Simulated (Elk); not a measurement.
NaCl:

```
Cl Na
1.0
     0.00000    2.79406    2.79406
     2.79406    0.00000    2.79406
     2.79406    2.79406    0.00000
Cl Na
1 1
Direct
  0.50000 0.50000 0.50000
  0.00000 0.00000 0.00000
```

The cell is a database's computed one.

Program: Elk 11.2.3 (patched build). Alike in all runs: no spin polarisation; cell as given; k mesh 8 × 8 × 8; smearing fermi-dirac 0.05 eV.

Order these runs on this cell by their band gap on the k mesh, lowest first.
A. level LDA; potentials or basis APW+lo; tasks [0, 21]; gmaxvr 14; lmaxapw 9; rgkmax 8
B. level PBE; potentials or basis APW+lo converged; tasks [0, 33, 43, 53]; gmaxvr 20; lmaxapw 10; nxlo 2; lorbcnd yes; rgkmax 10
C. level PBEsol; potentials or basis APW+lo converged; tasks [0, 33, 43, 53]; gmaxvr 20; lmaxapw 10; nxlo 2; lorbcnd yes; rgkmax 10
D. level TB-mBJ; potentials or basis APW+lo; tasks [0, 21]; gmaxvr 14; lmaxapw 9; rgkmax 8

A (4.81 eV), C (5.04 eV), B (5.22 eV), D (8.40 eV).

Caveats: this is a model potential without an energy functional, so only levels have meaning (some runs).

A k mesh can miss the band edges.

Not every run made on this cell is shown here.

Wall time of the runs with 2 atoms in the input: LDA band structure, 6.3 s; TB-mBJ band structure, 23 s; PBE single point, 33 s; PBEsol single point, 34 s. They ran on 4 threads of Arm Neoverse V1 or Intel Xeon Platinum 8488C (Sapphire Rapids). The times give a sense of scale, and aren't a controlled comparison. The hosts were shared with other jobs.
